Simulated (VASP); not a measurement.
# What a higher cutoff ENCUT (eV) costs: Bader charges

VASP 6.6.1. In each row only this setting changes. Both runs of a row used the same kind of processor and as many cores (2 or 4) on a shared host; rows can differ in both.

| Material | Functional | Atoms | Cutoff ENCUT (eV), loosest | Time (s) | Cutoff ENCUT (eV), tightest | Time (s) | Ratio |
|---|---|---|---|---|---|---|---|
| ZnS (P6_3mc) | PBEsol | 4 | 300 | 8.9 | 700 | 24 | 2.7 |
| HfO₂ (P4_2/nmc) | PBE | 6 | 300 | 12 | 700 | 25 | 2.2 |
| AlN (P6_3mc) | r2SCAN | 4 | 250 | 20 | 750 | ? | ? |
| PtS₂ (P-3m1) | r2SCAN | 3 | 250 | 42 | 750 | 47 | 1.1 |
| GaN (F-43m) | r2SCAN | 2 | 300 | 26 | 700 | 53 | 2.0 |
| SiC (F-43m) | r2SCAN | 2 | 300 | 42 | 700 | 56 | 1.4 |
| Bi₂Te₃ (R-3m) | PBE | 5 | 300 | 75 | 700 | 374 | 5.0 |

About how long would the open run take?

It took 37 s, 1.8 times the time of the loosest run.

The tightest run takes 1.1 to 5.0 times as long as the loosest, 2.0 times in the median. These times include fixed costs, such as the start and steps that the setting doesn't touch.
